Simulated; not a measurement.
**SnP: relaxation and properties**

This session takes SnP and sets out to find the equilibrium cell, compute bands, density of states and charges and compare with the cell as listed.

Computed with an electronic-structure code (DFT PBE, scalar-relativistic, plane waves, PAW, unless a step's input says otherwise).

## (1) The system as given

Symmetry: I4mm, No. 107, tetragonal system. Conventional cell: a = 3.841 Å, b = 3.841 Å, c = 6.070 Å, α = 90.00°, β = 90.00°, γ = 90.00°. Around Sn (site symmetry 4mm) lie 5 P at 2.61 to 2.75 Å. P (site symmetry 4mm) has 5 Sn at 2.61 to 2.75 Å as nearest neighbours.

Coordinates:

```xyz
2
Lattice="-1.9203 1.9203 3.0350 1.9203 -1.9203 3.0350 1.9203 1.9203 -3.0350" Properties=species:S:1:pos:R:3 pbc="T T T"
Sn    0.0000    0.0000    0.0037
P     0.0000    0.0000    3.4684
```

Source of the structure: the Materials Project (structure only).

## (2) Probe: one point at the start

Contents of input.yaml:

```yaml
crystal:
  lattice:
    - [-1.9203422812, 1.9203422812, 3.0350411077]
    - [1.9203422812, -1.9203422812, 3.0350411077]
    - [1.9203422812, 1.9203422812, -3.0350411077]
  atoms:
    - { symbol: Sn, position: [0.0006089, 0.0006089, 0.0] }
    - { symbol: P, position: [0.5713921, 0.5713921, 0.0] }
basis:
  ecutwfc: 420
kpoints:
  mp_grid: { grid: [6, 6, 6] }
hamiltonian:
  xc: pbe
scf:
  occupations: { method: gaussian, width: 0.1 }
output:
  forces: true
  stress: true
  eigenvalues: true
```

On the command line:

```
> dft run input.yaml --threads 1 --pin off --max-ram 2560MiB --backend cpu --events-out ev --progress --plain --runs-dir out
```

What it wrote:

```text
Warning: RAYON_NUM_THREADS=1 ignored (pool sized by the plan → 1); use --threads N
Engine: dft, x86_64-unknown-linux-gnu
Pseudopotentials: kind: paw
Pseudopotential: Sn, paw, valence charge 14, recommended cutoff 420 eV (normal), Sn.paw
Pseudopotential: P, paw, valence charge 5, recommended cutoff 420 eV (normal), P.paw
Functional definition: PBE
  parameter kappa = 0.804
  parameter beta = 0.06672455060314922
  exchange = pbe_x(kappa = kappa, mu = beta*pi^2/3)
  correlation = pbe_c(beta = beta)
Crystal: 2 atoms, lattice volume = 44.769 Å³
Basis set: ecut = 420 eV, 871 PW (Γ), exchange–correlation on 60×60×60 points (8 copies of the dense FFT grid, shifted against one another)
Bands: 14, of which v1, the nominal top of the filled ones, is band 10 counted from 1 (9 counted from 0)
Symmetry: 8 space group operations
Space group: I4mm (ITA 107), of the structure as read, at distance tolerance 3.6e-5 Å
k-points: 30 of 216 (time reversal used)
Non-local potential: Sn, projectors of the file, l = 0: 2, l = 1: 2, l = 2: 2, l = 3: 2
Non-local potential: P, projectors of the file, l = 0: 2, l = 1: 2, l = 2: 2
PAW form: soft (Blöchl's): semilocal exchange-correlation on the pseudo side does not see the compensation charge
PAW one-centre angular grid: Sn, 590 points (default); XC on 64 Gauss nodes
PAW one-centre angular grid: P, 110 points (default); XC on 64 Gauss nodes
Initial density: superposition of atomic densities (neutral atoms: chi_scale 0, normalization atom), corrected by the library's trained network
Initial wavefunctions: pseudopotential atomic-orbital guess
Functional: x = pbe(κ = 0.804, μ = 0.2195149727645171), c = pbe(β = 0.06672455060314922)
SCF iter   1: F=—  HF=-6779.899689 eV  |F-HF|=—  |Δ(HF+E_count)|=         —  Δρ=1.69e-3  dr2=1.06e-3  ethr=1.77e-3  ⟨swp⟩=5.9  Hψ=2589  notcnv=0
preconditioner: auto → Kerker (q_TF=auto, 2.365 Å⁻¹)  [metal: Δε(μ)=0.089 eV  Ē_g=18.346 eV  σ=0.100 eV  W_gap=0.47  n_scr=14 (ndim 8)  ℏωp=24.2 eV  f_vac=0.000  D(μ)=0.89/eV (n_scr^D=0)]
SCF iter   2: F=—  HF=-6779.899103 eV  |F-HF|=—  |Δ(HF+E_count)|=   5.87e-4  Δρ=8.93e-4  dr2=2.94e-4  ethr=5.58e-6  ⟨swp⟩=2.4  Hψ=967  notcnv=0
SCF iter   3: F=—  HF=-6779.899100 eV  |F-HF|=—  |Δ(HF+E_count)|=   2.73e-6  Δρ=3.61e-4  dr2=5.06e-5  ethr=1.55e-6  ⟨swp⟩=2.6  Hψ=688  notcnv=0
SCF iter   4: F=—  HF=-6779.899104 eV  |F-HF|=—  |Δ(HF+E_count)|=   3.99e-6  Δρ=1.40e-4  dr2=7.85e-6  ethr=2.66e-7  ⟨swp⟩=2.2  Hψ=508  notcnv=0
SCF iter   5: F=—  HF=-6779.899101 eV  |F-HF|=—  |Δ(HF+E_count)|=   2.64e-6  Δρ=2.15e-5  dr2=2.81e-7  ethr=4.13e-8  ⟨swp⟩=2.0  Hψ=701  notcnv=0
SCF iter   6: F=-6779.899101 eV  HF=-6779.899101 eV  |F-HF|=2.77e-8  |Δ(HF+E_count)|=   3.77e-8  Δρ=1.24e-5  dr2=4.48e-8  ethr=5.26e-10  ⟨swp⟩=8.0  Hψ=2202  notcnv=0
SCF 1 converged in 6 iterations: F = -6779.899101 eV  dr2 = 4.48e-8
SCF converged after 6 iterations
Free energy (F): -6779.899101 eV
Harris-Foulkes:  -6779.899101 eV  (|F-HF|=2.77e-8)
Internal energy: -6779.894613 eV  (E = F + TS)
E sigma→0 (E₀):  -6779.896857 eV
Entropy (-TS):   -0.004489 eV (-2.244 meV/atom)
Fermi energy:    9.767453 eV
--- Per-component energies (eV) ---
  E_band       = -79.188052
  E_kinetic    = 256.363829
  E_local      = -997.340532  (includes V_loc(G=0)·N_el)
  E_nonlocal   = 1.869882
  E_hartree    = 590.281567
  E_xc         = -443.677415
  E_vxc        = -156.434326  (∫ρ·V_xc dr)
  E_paw        = -4706.602938  (= ΣΔE_a)
  E_vpaw       = -364.214697  (= ΣTr[D̂ρ^β])
  E_aug_tail   = 0.000003  (compensation charges beyond the density's cutoff)
  E_ewald      = -1480.789009
  E_smearing   = -0.004489  (= −TS)
  E_closure    = 0.000000  (closes the sum)
  Σ components = -6779.899101   (vs F -6779.899101, Δ=0.00e0)
--- Forces (eV/Å), atoms counted from 1 ---
  atom   1  Sn     0.00000000     0.00000000     0.15054075
  atom   2  P     -0.00000000    -0.00000000    -0.15051665
  max |Σ_I F_I| component: 2.41e-5 eV/Å
--- Stress (GPa, compression-positive) ---
        0.915626      -0.000000       0.000000
       -0.000000       0.915626      -0.000000
        0.000000      -0.000000       2.505753
  P = ⅓ Tr σ = 1.4457 GPa (14.457 kbar)
--- Band table (eV; the first three rows and the last of 30) ---
  k-point 0: bands = ["-11.8366", "-11.8281", "-11.8152", "-11.8063", "-11.8063", "-3.3078", "7.7742", "8.2494", "8.2494", "8.7064", "13.5862", "14.4403", "14.4403", "14.9765"]
  k-point 1: bands = ["-11.8340", "-11.8232", "-11.8137", "-11.8103", "-11.7998", "-2.8093", "5.4046", "7.4408", "7.9437", "10.9994", "12.6604", "13.3203", "13.8496", "16.0043"]
  k-point 2: bands = ["-11.8604", "-11.8208", "-11.8148", "-11.7867", "-11.7815", "-1.4119", "3.9400", "6.2580", "6.2776", "7.8841", "12.0769", "14.7822", "16.1407", "17.7275"]
  k-point 29: bands = ["-11.8720", "-11.8389", "-11.8054", "-11.7751", "-11.7751", "-0.9938", "2.6762", "6.4600", "6.6296", "6.6296", "12.6180", "17.5948", "17.6639", "17.6639"]
```

Run time: 0.98 s. Hardware: 1 thread of Intel Xeon 6975P-C (Granite Rapids), shared host; peak memory 0.38 GiB.

From the probe: pressure 1.4 GPa, largest force 0.15 eV/Å, gap on this mesh none (metal). The gap decides the next run's mesh: 16×16×16 points.

## (3) Full relaxation

Edit input.yaml of step 2 so:

```diff
@@ -11,3 +11,3 @@
 kpoints:
-  mp_grid: { grid: [6, 6, 6] }
+  mp_grid: { grid: [16, 16, 16] }
 hamiltonian:
@@ -20 +20,6 @@
   eigenvalues: true
+relax:
+  adjacent_minimum: "off"
+  f_tol: 0.005
+  max_steps: 80
+  cell: { stress_tol: 0.05 }
```

On the command line:

```
> dft run input.yaml --threads 1 --pin off --max-ram 2560MiB --backend cpu --events-out ev --progress --plain --runs-dir out
```

What it wrote:

```text
Warning: RAYON_NUM_THREADS=1 ignored (pool sized by the plan → 1); use --threads N
[... 9 set-up lines as earlier in the session ...]
Crystal: 2 atoms, lattice volume = 44.769 Å³
Basis set: ecut = 420 eV, 871 PW (Γ), exchange–correlation on 60×60×60 points (8 copies of the dense FFT grid, shifted against one another)
Bands: 14, of which v1, the nominal top of the filled ones, is band 10 counted from 1 (9 counted from 0)
[... 2 set-up lines as earlier in the session ...]
k-points: 349 of 4096 (time reversal used)
[... 8 set-up lines as earlier in the session ...]
SCF iter   1: F=—  HF=-6779.934081 eV  |F-HF|=—  |Δ(HF+E_count)|=         —  Δρ=1.61e-3  dr2=1.02e-3  ethr=1.77e-3  ⟨swp⟩=5.8  Hψ=30138  notcnv=0
preconditioner: auto → Kerker (q_TF=auto, 2.365 Å⁻¹)  [metal: Δε(μ)=0.052 eV  Ē_g=18.342 eV  σ=0.100 eV  W_gap=0.29  n_scr=14 (ndim 8)  ℏωp=24.2 eV  f_vac=0.000  D(μ)=0.51/eV (n_scr^D=0)]
SCF iter   2: F=—  HF=-6779.933492 eV  |F-HF|=—  |Δ(HF+E_count)|=   5.89e-4  Δρ=8.66e-4  dr2=2.96e-4  ethr=5.35e-6  ⟨swp⟩=2.5  Hψ=11311  notcnv=0  defer=4
SCF iter   3: F=—  HF=-6779.933484 eV  |F-HF|=—  |Δ(HF+E_count)|=   8.08e-6  Δρ=3.59e-4  dr2=5.25e-5  ethr=1.56e-6  ⟨swp⟩=2.6  Hψ=8387  notcnv=0  defer=4
SCF iter   4: F=—  HF=-6779.933495 eV  |F-HF|=—  |Δ(HF+E_count)|=   1.15e-5  Δρ=1.30e-4  dr2=5.38e-6  ethr=2.77e-7  ⟨swp⟩=2.0  Hψ=5925  notcnv=0  defer=4
SCF iter   5: F=—  HF=-6779.933494 eV  |F-HF|=—  |Δ(HF+E_count)|=   1.47e-6  Δρ=1.66e-5  dr2=1.30e-7  ethr=2.83e-8  ⟨swp⟩=2.0  Hψ=8147  notcnv=0  defer=4
SCF iter   6: F=-6779.933494 eV  HF=-6779.933494 eV  |F-HF|=8.36e-9  |Δ(HF+E_count)|=   7.73e-8  Δρ=7.09e-6  dr2=1.45e-8  ethr=5.26e-10  ⟨swp⟩=7.9  Hψ=25455  notcnv=0
SCF 1 converged in 6 iterations: F = -6779.933494 eV  dr2 = 1.45e-8
relax step   1: F+E_penalty+E_count = -6779.93349372 eV  Δ(F+E_penalty+E_count) = +0.000e0 eV  max|allowed force component| = 1.218e-1 eV/Å  Δτ_max = 0.0000 Å  P = +1.498 GPa  Ω = 44.769 Å³  (6 SCF iters, dr2 threshold 1.00e-7 eV, accepted)
Crystal: 2 atoms, lattice volume = 46.144 Å³
Basis set: ecut = 420 eV, 919 PW (Γ), exchange–correlation on 60×60×60 points (8 copies of the dense FFT grid, shifted against one another)
Initial density: handed on by an earlier stage of this run
Initial wavefunctions: those handed on with the density
iter 1 solved again at ethr=5.85e-6 eV; its pass at ethr=3.10e-3 eV (dr2=1.11e-3 eV) is discarded
SCF iter   1: F=—  HF=-6779.936593 eV  |F-HF|=—  |Δ(HF+E_count)|=         —  Δρ=1.38e-3  dr2=1.10e-3  ethr=5.85e-6  ⟨swp⟩=2.0  Hψ=36507  notcnv=0
preconditioner: auto → Kerker (q_TF=auto, 2.353 Å⁻¹)  [metal: Δε(μ)=0.028 eV  Ē_g=18.200 eV  σ=0.100 eV  W_gap=0.15  n_scr=14 (ndim 8)  ℏωp=23.8 eV  f_vac=0.000  D(μ)=0.54/eV (n_scr^D=0)]
SCF iter   2: F=—  HF=-6779.936448 eV  |F-HF|=—  |Δ(HF+E_count)|=   1.46e-4  Δρ=8.51e-4  dr2=4.24e-4  ethr=5.78e-6  ⟨swp⟩=1.0  Hψ=4893  notcnv=0
SCF iter   3: F=—  HF=-6779.936418 eV  |F-HF|=—  |Δ(HF+E_count)|=   2.94e-5  Δρ=1.88e-4  dr2=2.35e-5  ethr=2.23e-6  ⟨swp⟩=2.1  Hψ=6177  notcnv=0
SCF iter   4: F=—  HF=-6779.936426 eV  |F-HF|=—  |Δ(HF+E_count)|=   8.08e-6  Δρ=4.97e-5  dr2=1.69e-6  ethr=1.23e-7  ⟨swp⟩=2.4  Hψ=6734  notcnv=0
SCF iter   5: F=-6779.936427 eV  HF=-6779.936427 eV  |F-HF|=8.01e-8  |Δ(HF+E_count)|=   7.69e-7  Δρ=1.88e-5  dr2=1.27e-7  ethr=1.05e-9  ⟨swp⟩=8.3  Hψ=27323  notcnv=0
SCF 2 converged in 5 iterations: F = -6779.936427 eV  dr2 = 1.27e-7
relax step   2: F+E_penalty+E_count = -6779.93642708 eV  Δ(F+E_penalty+E_count) = -2.933e-3 eV  max|allowed force component| = 2.549e-2 eV/Å  Δτ_max = 0.0089 Å  P = -0.812 GPa  Ω = 46.144 Å³  energy of the carried Pulay correction = -3.395e-4 eV  (5 SCF iters, dr2 threshold 2.00e-7 eV, accepted)
Crystal: 2 atoms, lattice volume = 45.651 Å³
iter 1 solved again at ethr=5.63e-7 eV; its pass at ethr=3.10e-3 eV (dr2=1.07e-4 eV) is discarded
SCF iter   1: F=—  HF=-6779.938054 eV  |F-HF|=—  |Δ(HF+E_count)|=         —  Δρ=4.70e-4  dr2=1.31e-4  ethr=5.63e-7  ⟨swp⟩=3.1  Hψ=35661  notcnv=0
preconditioner: auto → Kerker (q_TF=auto, 2.357 Å⁻¹)  [metal: Δε(μ)=0.021 eV  Ē_g=18.246 eV  σ=0.100 eV  W_gap=0.12  n_scr=14 (ndim 8)  ℏωp=24.0 eV  f_vac=0.000  D(μ)=0.53/eV (n_scr^D=0)]
SCF iter   2: F=—  HF=-6779.938034 eV  |F-HF|=—  |Δ(HF+E_count)|=   1.93e-5  Δρ=2.87e-4  dr2=4.86e-5  ethr=5.63e-7  ⟨swp⟩=1.0  Hψ=4886  notcnv=0
SCF iter   3: F=—  HF=-6779.938029 eV  |F-HF|=—  |Δ(HF+E_count)|=   5.77e-6  Δρ=6.14e-5  dr2=2.60e-6  ethr=2.56e-7  ⟨swp⟩=2.2  Hψ=6014  notcnv=0
SCF iter   4: F=-6779.938029 eV  HF=-6779.938029 eV  |F-HF|=6.17e-8  |Δ(HF+E_count)|=   6.78e-7  Δρ=1.60e-5  dr2=1.54e-7  ethr=1.05e-9  ⟨swp⟩=5.7  Hψ=26591  notcnv=0
SCF 3 converged in 4 iterations: F = -6779.938029 eV  dr2 = 1.54e-7
relax step   3: F+E_penalty+E_count = -6779.93802939 eV  Δ(F+E_penalty+E_count) = -1.602e-3 eV  max|allowed force component| = 3.955e-3 eV/Å  Δτ_max = 0.0021 Å  P = -0.036 GPa  Ω = 45.651 Å³  energy of the carried Pulay correction = -2.189e-4 eV  (4 SCF iters, dr2 threshold 2.00e-7 eV, accepted)
Crystal: 2 atoms, lattice volume = 45.624 Å³
iter 1 solved again at ethr=3.24e-9 eV; its pass at ethr=3.10e-3 eV (dr2=6.15e-7 eV) is discarded
SCF iter   1: F=—  HF=-6779.938042 eV  |F-HF|=—  |Δ(HF+E_count)|=         —  Δρ=3.28e-5  dr2=7.08e-7  ethr=3.24e-9  ⟨swp⟩=3.1  Hψ=34881  notcnv=0
preconditioner: auto → Kerker (q_TF=auto, 2.358 Å⁻¹)  [metal: Δε(μ)=0.024 eV  Ē_g=18.250 eV  σ=0.100 eV  W_gap=0.14  n_scr=14 (ndim 8)  ℏωp=24.0 eV  f_vac=0.000  D(μ)=0.53/eV (n_scr^D=0)]
SCF iter   2: F=—  HF=-6779.938042 eV  |F-HF|=—  |Δ(HF+E_count)|=   9.77e-9  Δρ=2.07e-5  dr2=3.01e-7  ethr=3.24e-9  ⟨swp⟩=1.0  Hψ=4886  notcnv=0
SCF iter   3: F=—  HF=-6779.938042 eV  |F-HF|=—  |Δ(HF+E_count)|=   5.66e-8  Δρ=5.17e-6  dr2=1.93e-8  ethr=1.58e-9  ⟨swp⟩=2.0  Hψ=6128  notcnv=0
SCF iter   4: F=-6779.938042 eV  HF=-6779.938042 eV  |F-HF|=2.21e-10  |Δ(HF+E_count)|=   1.21e-8  Δρ=1.29e-6  dr2=8.63e-10  ethr=5.11e-11  ⟨swp⟩=6.0  Hψ=20845  notcnv=0
SCF 4 converged in 4 iterations: F = -6779.938042 eV  dr2 = 8.63e-10
relax step   4: F+E_penalty+E_count = -6779.93804213 eV  Δ(F+E_penalty+E_count) = -1.274e-5 eV  max|allowed force component| = 1.242e-3 eV/Å  Δτ_max = 0.0002 Å  P = +0.001 GPa  Ω = 45.624 Å³  energy of the carried Pulay correction = -2.123e-4 eV  (4 SCF iters, dr2 threshold 9.70e-9 eV, accepted)
Initial wavefunctions: pseudopotential atomic-orbital guess (no wavefunctions were taken with the density)
iter 1 solved again at ethr=4.93e-7 eV; its pass at ethr=3.10e-3 eV (dr2=9.37e-5 eV) is discarded
SCF iter   1: F=—  HF=-6779.938258 eV  |F-HF|=—  |Δ(HF+E_count)|=         —  Δρ=2.02e-5  dr2=3.15e-8  ethr=4.93e-7  ⟨swp⟩=3.2  Hψ=43125  notcnv=0
eigensolver tolerance schedule: the retry pair's looser diagonalisation over-reported the residual by 2976.62 of it (diagonalisation noise at 0.90 of the residual, at the tolerance the schedule requests for it); recorded, not acted on — ethr = c·dr2/N_el stays at c = 1.0e-1
SCF iter   2: F=—  HF=-6779.938257 eV  |F-HF|=—  |Δ(HF+E_count)|=   6.82e-7  Δρ=9.30e-6  dr2=7.89e-9  ethr=1.66e-10  ⟨swp⟩=3.3  Hψ=11451  notcnv=0
SCF iter   3: F=—  HF=-6779.938257 eV  |F-HF|=—  |Δ(HF+E_count)|=   2.55e-8  Δρ=3.80e-6  dr2=1.86e-9  ethr=4.15e-11  ⟨swp⟩=2.1  Hψ=6561  notcnv=0
SCF iter   4: F=—  HF=-6779.938257 eV  |F-HF|=—  |Δ(HF+E_count)|=   4.20e-9  Δρ=3.60e-7  dr2=5.64e-11  ethr=9.81e-12  ⟨swp⟩=2.0  Hψ=6747  notcnv=0
SCF iter   5: F=-6779.938257 eV  HF=-6779.938257 eV  |F-HF|=1.82e-12  |Δ(HF+E_count)|=  3.73e-11  Δρ=9.17e-8  dr2=5.93e-12  ethr=1.00e-12  ⟨swp⟩=7.7  Hψ=25412  notcnv=0
SCF 5 converged in 5 iterations: F = -6779.938257 eV  dr2 = 5.93e-12
  Residual-converged pass: ⟨swp⟩=1.0  Hψ=6301  notcnv=0  max |occ|·‖R‖ = 7.1e-9 eV (tolerance 1.0e-8 eV)  dr2=5.93e-12  dr2_onsite=1.09e-13  max |Δocc| = 9.9e-11
relax step   5: F+E_penalty+E_count = -6779.93825700 eV  Δ(F+E_penalty+E_count) = -2.149e-4 eV  max|allowed force component| = 1.176e-3 eV/Å  Δτ_max = 0.0000 Å  P = +0.003 GPa  Ω = 45.624 Å³  stress off target by 1.16e-2 GPa  SCF on the basis re-selected at this cell (its energy is not comparable with the rows above)  (5 SCF iters)
basis re-selected at this cell: Δ(F+E_penalty+E_count) = -2.149e-4 eV, ΔP = +0.001 GPa vs the last step (what re-selecting the basis moved, of the pressure what is left beyond the Pulay correction that the steps carried, after the strain that the cell walked since its last selection, with what the two solves' SCF thresholds leave and, on support functions, any second-order correction that the steps lacked; it is no measure of the basis error at this ecutwfc). This SCF's stress stands 1.16e-2 GPa from its target on what of the cell is left free (relax.cell.stress_tol is 5.00e-2 GPa) and its largest allowed force component is 1.18e-3 eV/Å (relax.f_tol is 5.00e-3 eV/Å): within both
SCF converged after 5 iterations
Free energy (F): -6779.938257 eV
Harris-Foulkes:  -6779.938257 eV  (|F-HF|=1.82e-12)
Internal energy: -6779.935608 eV  (E = F + TS)
E sigma→0 (E₀):  -6779.936932 eV
Entropy (-TS):   -0.002649 eV (-1.325 meV/atom)
Fermi energy:    9.492114 eV
--- Per-component energies (eV) ---
  E_band       = -83.809341
  E_kinetic    = 255.587340
  E_local      = -1010.201004  (includes V_loc(G=0)·N_el)
  E_nonlocal   = 1.798743
  E_hartree    = 594.504371
  E_xc         = -443.401166
  E_vxc        = -156.048273  (∫ρ·V_xc dr)
  E_paw        = -4706.430654  (= ΣΔE_a)
  E_vpaw       = -363.954849  (= ΣTr[D̂ρ^β])
  E_aug_tail   = 0.000003  (compensation charges beyond the density's cutoff)
  E_ewald      = -1471.793239
  E_smearing   = -0.002649  (= −TS)
  E_closure    = -0.000000  (closes the sum)
  Σ components = -6779.938257   (vs F -6779.938257, Δ=0.00e0)
--- Forces (eV/Å), atoms counted from 1 ---
  atom   1  Sn    -0.00000000     0.00000000     0.00117631
  atom   2  P      0.00000000    -0.00000000    -0.00117622
  max |Σ_I F_I| component: 9.17e-8 eV/Å
--- Stress (GPa, compression-positive) ---
       -0.001834      -0.000000       0.000000
       -0.000000      -0.001834      -0.000000
        0.000000      -0.000000       0.011572
  P = ⅓ Tr σ = 0.0026 GPa (0.026 kbar)
--- Band table (eV; the first three rows and the last of 349) ---
  k-point 0: bands = ["-12.1022", "-12.0971", "-12.0852", "-12.0757", "-12.0757", "-3.4265", "7.3552", "7.9875", "7.9875", "8.4879", "13.2675", "14.1968", "14.1968", "14.7194"]
  k-point 1: bands = ["-12.1014", "-12.0950", "-12.0866", "-12.0764", "-12.0748", "-3.3573", "6.5439", "7.8522", "8.3663", "8.9237", "13.1788", "13.9474", "14.1406", "14.9566"]
  k-point 2: bands = ["-12.0999", "-12.0902", "-12.0889", "-12.0782", "-12.0722", "-3.1504", "5.6263", "7.4998", "8.0412", "10.1388", "12.8343", "13.4691", "13.5530", "15.3838"]
  k-point 348: bands = ["-12.1345", "-12.1070", "-12.0761", "-12.0469", "-12.0469", "-1.1943", "2.5565", "6.1334", "6.4166", "6.4166", "12.3921", "17.1509", "17.2309", "17.2309"]
--- Relaxed structure (4 steps of the walk, 4 accepted, 1 SCFs on fresh bases) ---
  F+E_penalty+E_count = -6779.93825700 eV   max|allowed force component| = 1.176e-3 eV/Å   (the final SCF, on the basis selected at the relaxed cell)
  cell:  # Å, volume = 45.6244 Å³
    - [-1.9328820949681356, 1.9328820949681356, 3.0529956330736714]
    - [1.9328820949681356, -1.9328820949681356, 3.0529956330736714]
    - [1.9328820949681356, 1.9328820949681356, -3.0529956330736714]
  atoms:
    - { symbol: Sn, position: [0.0017694718210041565, 0.001769471821004157, 3.6107836472026246e-19] }
    - { symbol: P, position: [0.5702315281789958, 0.5702315281789958, 1.1595997856629048e-18] }
```

Wall time 55 s (1 thread of Intel Xeon 6975P-C (Granite Rapids), shared host); peak memory 0.63 GiB.

The steps of the relaxation:

| step | E - E(step 1) (eV/cell) | largest force component (eV/Å) | pressure (GPa) | volume (Å³) |
| --- | --- | --- | --- | --- |
| 1 | 0.0000 | 0.1218 | 1.50 | 44.77 |
| 2 | -0.0029 | 0.0255 | -0.81 | 46.14 |
| 3 | -0.0045 | 0.0040 | -0.04 | 45.65 |
| 4 | -0.0045 | 0.0012 | 0.00 | 45.62 |
| 5 | -0.0048 | 0.0012 | 0.00 | 45.62 |

Step 1 is the start. Step 5 repeats the geometry before it on a plane-wave basis chosen anew for that cell, so its energy need not be comparable with the rows above.

Lengths and angles in the start's conventional setting:

|  | before | after | change |
| --- | --- | --- | --- |
| a (Å) | 3.841 | 3.866 | +0.7 % |
| b (Å) | 3.841 | 3.866 | +0.7 % |
| c (Å) | 6.070 | 6.106 | +0.6 % |
| volume (Å³/atom) | 22.38 | 22.81 | +1.9 % |
| shortest distance (Å) | 2.605 | 2.635 | +1.1 % |
| space group (0.01 Å) | I4mm | I4mm | same |

The run keeps the 8 symmetry operations of the start, so it could not have lowered the symmetry.

(Part 1 of 2 ends here.)
